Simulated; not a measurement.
**SrGaSnH, one cell by several methods**

```yaml
crystal:
  lattice:
    - [4.48290, 0.00000, 0.00000]
    - [-2.24145, 3.88231, 0.00000]
    - [0.00000, 0.00000, 5.19120]
  atoms:
    - { symbol: Sr, position: [0.00000, 0.00000, 0.00000] }
    - { symbol: Ga, position: [0.66667, 0.33333, 0.60060] }
    - { symbol: Sn, position: [0.33333, 0.66667, 0.45210] }
    - { symbol: H, position: [0.66667, 0.33333, 0.93660] }
```

Atom numbers follow the list: Sr1, Ga2, Sn3, H4.

The cell is COD entry 4124022, as deposited and not checked against the literature; nothing was relaxed.

No spin–orbit coupling, which matters for the heavy atoms here.

Methods: DFT, PBE, PAW with the program's default frozen-core files, scalar-relativistic; DFT, PBE, all-electron PAW with datasets made for the crystal, scalar-relativistic; DFT, PBE, all-electron LAPW, scalar-relativistic.

For PAW: a Γ-centred 7×7×5 k mesh, Fermi–Dirac smearing of 0.03 eV, cutoff 420 eV, no spin polarisation. The crystal-made all-electron datasets (AE datasets) take a cutoff of 360 eV at this cell. LAPW targets a basis error of 1 meV/atom. The runs share mesh, smearing and spin set-up. Plane-wave (PAW) pressures include the program's estimate of the Pulay term.

Stress and pressure are positive in compression.

No spin–orbit coupling: at heavy atoms the gradients can be off by tens of per cent for that reason.

Levels count from the top of the valence band.

```json
{"quantity": "pressure (GPa)", "PAW": "-0.01", "AE datasets": "-0.01", "LAPW": "0.00"}
{"quantity": "stress xx (GPa)", "PAW": "0.06", "AE datasets": "0.07", "LAPW": "0.07"}
{"quantity": "stress zz (GPa)", "PAW": "-0.14", "AE datasets": "-0.15", "LAPW": "-0.15"}
{"quantity": "force on Sr1, z (eV/Å)", "PAW": "-0.012", "AE datasets": "-0.012", "LAPW": "-0.012"}
{"quantity": "force on Ga2, z (eV/Å)", "PAW": "-0.011", "AE datasets": "-0.009", "LAPW": "-0.009"}
{"quantity": "force on H4, z (eV/Å)", "PAW": "0.014", "AE datasets": "0.012", "LAPW": "0.012"}
{"quantity": "band gap (eV)", "PAW": "0.399", "AE datasets": "0.400", "LAPW": "0.400"}
{"quantity": "highest filled level at L (eV)", "PAW": "-1.835", "AE datasets": "-1.834", "LAPW": "-1.834"}
{"quantity": "lowest empty level at L (eV)", "PAW": "1.184", "AE datasets": "1.185", "LAPW": "1.185"}
{"quantity": "highest filled level at H (eV)", "PAW": "-1.590", "AE datasets": "-1.592", "LAPW": "-1.591"}
{"quantity": "lowest empty level at H (eV)", "PAW": "1.523", "AE datasets": "1.523", "LAPW": "1.523"}
{"quantity": "highest filled level at K (eV)", "PAW": "-0.918", "AE datasets": "-0.920", "LAPW": "-0.919"}
{"quantity": "lowest empty level at K (eV)", "PAW": "0.513", "AE datasets": "0.513", "LAPW": "0.513"}
{"quantity": "field gradient Vzz at Sr1 (10²¹ V/m²)", "PAW": "2.63", "AE datasets": "2.57", "LAPW": "–"}
{"quantity": "field gradient Vzz at Ga2 (10²¹ V/m²)", "PAW": "3.42", "AE datasets": "3.40", "LAPW": "–"}
{"quantity": "field gradient Vzz at Sn3 (10²¹ V/m²)", "PAW": "-10.94", "AE datasets": "-10.72", "LAPW": "–"}
{"quantity": "field gradient Vzz at H4 (10²¹ V/m²)", "PAW": "0.39", "AE datasets": "0.38", "LAPW": "–"}
```

PAW's pressure differs from the LAPW value by about 0.01 GPa or less.

Run times: 3 timed runs behind this (inputs of 4 atoms) took 54 s to 2.8 min of wall time each, on one thread of Arm Neoverse V1. Launch command: `dft run input.yaml --threads 1 --pin off --max-ram 4096MiB --backend cpu --events-out ev --progress --plain --runs-dir out`. The hosts were shared, so the times are rough. The program was a development build.
